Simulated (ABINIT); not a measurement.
# BePd: phonons with PBEsol

BePd:

```xyz
2
Lattice="2.8130 0.0000 0.0000 0.0000 2.8130 0.0000 0.0000 0.0000 2.8130" Properties=species:S:1:pos:R:3 pbc="T T T"
Pd    1.4065    1.4065    1.4065
Be    0.0000    0.0000    0.0000
```

* Program: ABINIT 10.8.3 (patched build)
* Task: phonons
* Functional: PBEsol
* Potentials or basis: PseudoDojo NC SR PBEsol v0.4 stringent
* Cutoff: 1333 eV
* k mesh: 12 × 12 × 12
* Occupations: fermi-dirac, width 0.2 eV
* Spin: no spin polarisation
* Stop of the response cycle (tolvrs): 1e-09
* Acoustic sum rule (asr): 2

* Pressure: -3.0 GPa
* Band gap on the k mesh: none (metal or under the smearing width)
* Highest phonon frequency at Γ: 369 cm⁻¹

Phonon frequencies in cm⁻¹ (negative: imaginary):
```tsv
q point	frequencies
(0.000, 0.000, 0.000)	0 0 0 369 369 369
```

It took 2.7 min on 4 MPI ranks on Intel(R) Xeon(R) Platinum 8259CL CPU @ 2.50GHz (Skylake/Cascade Lake), with other jobs on the host, peak memory 0.92 GiB a rank.
